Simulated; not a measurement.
# I (Cmce): a series of runs, part 2 of 2

The steps go on from the part before.

**3. Band structure, RPBE**

input.yaml reads:

```yaml
crystal:
  lattice:
    - [3.635035, -2.39502, 0.0]
    - [3.635035, 2.39502, 0.0]
    - [0.0, 0.0, 9.79344]
  atoms:
    - { symbol: I, position: [0.6493, 0.3507, 0.3844] }
    - { symbol: I, position: [0.1493, 0.8507, 0.1156] }
    - { symbol: I, position: [0.3507, 0.6493, 0.6156] }
    - { symbol: I, position: [0.8507, 0.1493, 0.8844] }
hamiltonian:
  xc: rpbe
  pseudopotentials: { kind: paw }
kpoints:
  mp_grid: { grid: [7, 7, 3] }
  band_path:
    path:
      - [[0.0, 0.0, 0.0], [0.3585278261, -0.3585278261, 0.0], [0.0, -0.5, 0.0], [0.0, -0.5, -0.5], [0.3585278261, -0.3585278261, -0.5], [0.0, 0.0, -0.5], [0.0, 0.0, 0.0], [-0.5, -0.5, 0.0], [-0.3585278261, -0.6414721739, 0.0], [-0.3585278261, -0.6414721739, -0.5], [-0.5, -0.5, -0.5], [-0.5, -0.5, 0.0]]
      - [[0.0, 0.0, -0.5], [-0.5, -0.5, -0.5]]
    npoints: 14
scf:
  occupations: { method: fermi_dirac, width: 0.05 }
  n_extra_bands: 10
output:
  forces: true
  stress: true
  eigenvalues: true
  fatbands: false
  write_density: true
  write_potential: true
  elf: true
  volumetric_format: npy
```

Potentials or basis: built-in PAW.

Launch:

```console
> dft run input.yaml --threads 2 --pin off --max-ram 5632MiB --backend cpu --events-out ev --progress --plain --runs-dir out
```

Standard output:

```text
Warning: RAYON_NUM_THREADS=2 ignored (pool sized by the plan → 2); use --threads N
scf.n_extra_bands = 10 over 34 filled bands (N_el = 68.0): the run solves 44 bands
Engine: dft, x86_64-unknown-linux-gnu
Pseudopotentials: kind: paw
Pseudopotential: I, paw, valence charge 17, recommended cutoff 420 eV (normal), I.paw
Functional definition: RPBE
  parameter kappa = 0.804
  parameter beta = 0.06672455060314922
  exchange = rpbe_x(kappa = kappa, mu = beta*pi^2/3)
  correlation = pbe_c(beta = beta)
Crystal: 4 atoms, lattice volume = 170.523 Å³
Basis set: ecut = 420 eV, 3337 PW (Γ), exchange–correlation on 60×60×144 points (8 copies of the dense FFT grid, shifted against one another)
Bands: 44, of which v1, the nominal top of the filled ones, is band 34 counted from 1 (33 counted from 0)
Symmetry: 8 space group operations
Space group: Cmce (ITA 64), of the structure as read, at distance tolerance 5.5e-5 Å
k-points: 32 of 147
Non-local potential: I, projectors of the file, l = 0: 2, l = 1: 2, l = 2: 2, l = 3: 2
PAW form: soft (Blöchl's): semilocal exchange-correlation on the pseudo side does not see the compensation charge
PAW frozen core: I, regenerated for the run's functional, and the local potential with it (the file was generated under x = pbe(κ = 0.804, μ = 0.2195149727645171), c = pbe(β = 0.06672455060314922))
PAW one-centre angular grid: I, 590 points (default); XC on 64 Gauss nodes
Initial density: superposition of atomic densities (neutral atoms: chi_scale 0, normalization atom), corrected by the library's trained network
Initial wavefunctions: pseudopotential atomic-orbital guess
Functional: x = rpbe, c = pbe(β = 0.06672455060314922)
SCF iter   1: F=—  HF=-30087.836925 eV  |F-HF|=—  |Δ(HF+E_count)|=         —  Δρ=2.20e-3  dr2=8.04e-3  ethr=1.77e-3  ⟨swp⟩=9.2  Hψ=7231  notcnv=0  defer=20
preconditioner: auto → Resta (q_TF=auto, 2.341 Å⁻¹)  ε∞=2.8  [insulator: Δε(μ)=1.363 eV  Ē_g=11.243 eV  σ=0.050 eV  W_gap=1.00  n_scr=36 (ndim 8)  ℏωp=15.0 eV  f_vac=0.064  D(μ)=0.00/eV (n_scr^D=0)  ε∞_Penn≈2.8]
SCF iter   2: F=—  HF=-30087.839103 eV  |F-HF|=—  |Δ(HF+E_count)|=   2.18e-3  Δρ=1.13e-3  dr2=2.62e-3  ethr=1.18e-5  ⟨swp⟩=2.2  Hψ=2915  notcnv=0  defer=71
SCF iter   3: F=—  HF=-30087.840479 eV  |F-HF|=—  |Δ(HF+E_count)|=   1.38e-3  Δρ=5.08e-4  dr2=4.94e-4  ethr=3.86e-6  ⟨swp⟩=2.0  Hψ=1637  notcnv=0  defer=71
SCF iter   4: F=—  HF=-30087.841059 eV  |F-HF|=—  |Δ(HF+E_count)|=   5.80e-4  Δρ=1.52e-4  dr2=4.21e-5  ethr=7.26e-7  ⟨swp⟩=2.0  Hψ=1765  notcnv=0  defer=71
SCF iter   5: F=—  HF=-30087.841092 eV  |F-HF|=—  |Δ(HF+E_count)|=   3.25e-5  Δρ=5.98e-5  dr2=9.06e-6  ethr=6.20e-8  ⟨swp⟩=2.9  Hψ=2325  notcnv=0  defer=71
SCF iter   6: F=—  HF=-30087.841105 eV  |F-HF|=—  |Δ(HF+E_count)|=   1.35e-5  Δρ=9.65e-6  dr2=1.97e-7  ethr=1.33e-8  ⟨swp⟩=3.0  Hψ=2754  notcnv=0  defer=71
SCF iter   7: F=-30087.841106 eV  HF=-30087.841106 eV  |F-HF|=5.45e-8  |Δ(HF+E_count)|=   5.58e-7  Δρ=2.81e-6  dr2=1.14e-8  ethr=1.47e-10  ⟨swp⟩=17.9  Hψ=11112  notcnv=0
SCF 1 converged in 7 iterations: F = -30087.841106 eV  dr2 = 1.14e-8
NSCF: frozen V_eff on 170 k-points
SCF converged after 7 iterations
Free energy (F): -30087.841106 eV
Harris-Foulkes:  -30087.841106 eV  (|F-HF|=5.45e-8)
Internal energy: -30087.841105 eV  (E = F + TS)
E sigma→0 (E₀):  -30087.841105 eV
Entropy (-TS):   -0.000000 eV (-0.000 meV/atom)
Fermi energy:    5.626480 eV
--- Per-component energies (eV) ---
  E_band       = -1584.374723
  E_kinetic    = 754.387129
  E_local      = -8219.834540  (includes V_loc(G=0)·N_el)
  E_nonlocal   = -370.350692
  E_hartree    = 4208.910783
  E_xc         = -512.528692
  E_vxc        = -512.772100  (∫ρ·V_xc dr)
  E_paw        = -19295.237655  (= ΣΔE_a)
  E_vpaw       = -1653.629499  (= ΣTr[D̂ρ^β])
  E_aug_tail   = -0.000107  (compensation charges beyond the density's cutoff)
  E_ewald      = -6652.942316
  E_core_change = -0.245017  (= ΣΔE_core)
  E_smearing   = -0.000000  (= −TS)
  E_closure    = 0.000000  (closes the sum)
  Σ components = -30087.841106   (vs F -30087.841106, Δ=0.00e0)
--- Forces (eV/Å), atoms counted from 1 ---
  atom   1  I      0.00000000    -0.39592062    -0.74787014
  atom   2  I     -0.00000000    -0.39592062     0.74787014
  atom   3  I     -0.00000000     0.39592062     0.74787014
  atom   4  I      0.00000000     0.39592062    -0.74787014
  max |Σ_I F_I| component: 5.55e-17 eV/Å
--- Stress (GPa, compression-positive) ---
        2.574480       0.000000      -0.000000
        0.000000       2.770028       0.000000
       -0.000000       0.000000       4.145460
  P = ⅓ Tr σ = 3.1633 GPa (31.633 kbar)
--- Band table (eV; the first three rows and the last of 32) ---
  k-point 0: bands = ["-39.9568", "-39.9536", "-39.8417", "-39.8388", "-39.8275", "-39.8249", "-39.7954", "-39.7932", "-39.7730", "-39.7727", "-39.7410", "-39.7407", "-39.4656", "-39.4653", "-39.4640", "-39.4634", "-39.4628", "-39.4625", "-39.4602", "-39.4595", "-8.5985", "-8.1401", "-6.5410", "-5.5912", "0.4227", "1.7556", "3.1599", "3.2472", "3.6697", "3.7970", "3.8510", "4.4124", "4.8604", "4.9341", "6.3897", "7.1973", "10.4091", "10.5163", "10.6206", "12.1189", "12.5462", "12.6135", "13.1831", "13.5579"]
  k-point 1: bands = ["-39.9560", "-39.9544", "-39.8410", "-39.8395", "-39.8269", "-39.8256", "-39.7948", "-39.7937", "-39.7730", "-39.7728", "-39.7409", "-39.7408", "-39.4656", "-39.4654", "-39.4639", "-39.4636", "-39.4627", "-39.4625", "-39.4600", "-39.4597", "-8.5090", "-8.2879", "-6.2824", "-5.8171", "0.7098", "1.3419", "3.3150", "3.5779", "3.6995", "3.7233", "3.7629", "4.1864", "4.8813", "4.9179", "6.4895", "6.8884", "10.7157", "10.8602", "10.9189", "11.9149", "12.1319", "12.3155", "13.6214", "13.6885"]
  k-point 2: bands = ["-39.9566", "-39.9538", "-39.8416", "-39.8390", "-39.8274", "-39.8250", "-39.7953", "-39.7933", "-39.7730", "-39.7728", "-39.7410", "-39.7407", "-39.4656", "-39.4653", "-39.4639", "-39.4634", "-39.4627", "-39.4625", "-39.4602", "-39.4596", "-8.5367", "-8.1156", "-6.4927", "-5.6418", "0.4350", "1.6031", "2.7447", "2.8865", "3.5178", "3.6181", "4.2021", "4.6354", "4.7601", "4.8074", "6.3732", "7.0892", "10.6901", "10.9220", "11.1165", "12.1559", "12.1708", "12.5297", "13.3374", "13.6805"]
  k-point 31: bands = ["-39.9558", "-39.9544", "-39.8409", "-39.8395", "-39.8269", "-39.8257", "-39.7948", "-39.7937", "-39.7730", "-39.7728", "-39.7409", "-39.7406", "-39.4652", "-39.4651", "-39.4637", "-39.4635", "-39.4625", "-39.4624", "-39.4600", "-39.4598", "-8.1940", "-8.0300", "-6.0873", "-5.7716", "0.7956", "1.1231", "1.6526", "1.9978", "2.5998", "3.0186", "3.7052", "3.7423", "4.1924", "4.3722", "6.4742", "6.7101", "11.0268", "11.4273", "11.6934", "12.3654", "12.7038", "12.7636", "14.4047", "14.6583"]
```

Run time: 17 s. Hardware: 2 threads of Intel Xeon Platinum 8488C (Sapphire Rapids), shared host; peak memory 0.93 GiB.

Results:

| Property | Result |
| --- | --- |
| Free energy | -30087.8411 eV |
| Pressure | 3.2 GPa |
| Largest force | 0.846 eV/Å |
| Band gap on the k mesh | 1.37 eV, indirect (least direct gap 1.46 eV) |
| Band gap along the path | 1.33 eV, indirect (least direct gap 1.46 eV) |

Forces in eV/Å, atoms in the order of the input:
```
I    0.000 -0.396 -0.748
I    0.000 -0.396  0.748
I    0.000  0.396  0.748
I    0.000  0.396 -0.748
```

Levels at the corners of the path, in eV from the valence-band top:
| point | band 32 | band 33 | band 34 | band 35 | band 36 | band 37 |
| --- | --- | --- | --- | --- | --- | --- |
| Γ | -0.55 | -0.10 | -0.02 | 1.43 | 2.24 | 5.45 |
| X | -0.98 | -0.64 | -0.24 | 1.72 | 1.93 | 6.39 |
| S | -1.20 | -0.42 | -0.42 | 2.27 | 2.27 | 5.65 |
| R | -0.72 | 0.00 | 0.00 | 1.70 | 1.70 | 6.01 |
| A | -0.79 | -0.58 | -0.58 | 1.78 | 1.78 | 7.01 |
| Z | -1.02 | -0.06 | -0.06 | 1.70 | 1.70 | 5.92 |
| Γ | -0.55 | -0.10 | -0.02 | 1.43 | 2.24 | 5.45 |
| Y | -1.33 | -0.71 | -0.29 | 1.34 | 1.87 | 5.32 |
| X1 | -0.98 | -0.64 | -0.24 | 1.72 | 1.93 | 6.39 |
| A1 | -0.79 | -0.58 | -0.58 | 1.78 | 1.78 | 7.01 |
| T | -1.21 | -0.95 | -0.95 | 1.48 | 1.48 | 6.26 |
| Y | -1.33 | -0.71 | -0.29 | 1.34 | 1.87 | 5.32 |
| Z | -1.02 | -0.06 | -0.06 | 1.70 | 1.70 | 5.92 |
| T | -1.21 | -0.95 | -0.95 | 1.48 | 1.48 | 6.26 |

Caveat: spin-orbit coupling is left out, which moves the levels of the heavy elements; the PAW data sets come from PBE, with cores solved anew for the run's functional, which leaves a small shift of forces and pressure. Expect the measured gap to be larger: semilocal functionals such as RPBE lack the derivative discontinuity.

**4. Band structure, PBE**

input.yaml, as its differences from that of step 3:

```diff
@@ -11,3 +11,3 @@
 hamiltonian:
-  xc: rpbe
+  xc: pbe
   pseudopotentials: { kind: paw }
@@ -28,5 +28 @@
   fatbands: false
-  write_density: true
-  write_potential: true
-  elf: true
-  volumetric_format: npy
```

Launch:

```console
> dft run input.yaml --threads 2 --pin off --max-ram 5632MiB --backend cpu --events-out ev --progress --plain --runs-dir out
```

Run time: 16 s. Hardware: 2 threads of Intel Xeon Platinum 8375C at 2.90GHz (Ice Lake), shared host; peak memory 0.82 GiB.

It converged, with:

```
Free energy             : -30051.4257 eV
Pressure                : 1.8 GPa
Largest force           : 0.859 eV/Å
Band gap on the k mesh  : 1.33 eV, indirect (least direct gap 1.41 eV)
Band gap along the path : 1.29 eV, indirect (least direct gap 1.41 eV)
```

Forces on the atoms (eV/Å):
```
I    0.000 -0.402 -0.759
I    0.000 -0.402  0.759
I    0.000  0.402  0.759
I    0.000  0.402 -0.759
```

Stress tensor (GPa, compression positive):
```
1.25 0.00 0.00
0.00 1.33 0.00
0.00 0.00 2.73
```

Levels at the corners of the path, in eV from the valence-band top:
```
point  band 31  band 32  band 33  band 34  band 35  band 36  band 37  band 38
    Γ    -1.13    -0.56    -0.09    -0.02     1.39     2.21     5.28     5.29
    X    -1.53    -0.99    -0.66    -0.24     1.68     1.90     6.23     6.41
    S    -1.23    -1.23    -0.43    -0.43     2.25     2.25     5.45     5.45
    R    -0.74    -0.74     0.00     0.00     1.66     1.66     5.82     5.82
    A    -0.81    -0.81    -0.59    -0.59     1.75     1.75     6.83     6.83
    Z    -1.03    -1.03    -0.05    -0.05     1.64     1.64     5.71     5.71
    Γ    -1.13    -0.56    -0.09    -0.02     1.39     2.21     5.28     5.29
    Y    -1.82    -1.36    -0.72    -0.29     1.29     1.84     5.15     5.88
   X1    -1.53    -0.99    -0.66    -0.24     1.68     1.90     6.23     6.41
   A1    -0.81    -0.81    -0.59    -0.59     1.75     1.75     6.83     6.83
    T    -1.23    -1.23    -0.97    -0.97     1.42     1.42     6.09     6.09
    Y    -1.82    -1.36    -0.72    -0.29     1.29     1.84     5.15     5.88
    Z    -1.03    -1.03    -0.05    -0.05     1.64     1.64     5.71     5.71
    T    -1.23    -1.23    -0.97    -0.97     1.42     1.42     6.09     6.09
```

Caveat: spin-orbit coupling is left out, which moves the levels of the heavy elements. A hybrid or GW would open this gap; PBE tends to underestimate it.

**5. Overview**

```tsv
level	spin	k mesh	gap on the mesh (eV)	pressure (GPa)	largest force (eV/Å)
PBEsol	SOC, no magnetisation	5 × 5 × 3	1.07	0.4	0.91
RPBE	off	7 × 7 × 3	1.37	3.2	0.85
PBE	off	7 × 7 × 3	1.33	1.8	0.86
```

Alike in all rows: task band structure; potentials or basis built-in PAW; cell as given; cutoff (eV) 420; smearing fermi-dirac 0.05 eV.

The pressure there spans 0.4 GPa (PBEsol) to 3.2 GPa (RPBE); a positive pressure means that this level wants a larger cell, a negative one a smaller.

Caveats: the PAW data sets come from PBE, with cores solved anew for the run's functional, which leaves a small shift of forces and pressure (some runs); spin-orbit coupling is left out, which moves the levels of the heavy elements (some runs); the k mesh misses the band edges, so the gap on the mesh is wider than the one along the path (some runs).

Absolute energies hang on the potentials; compare differences alone.
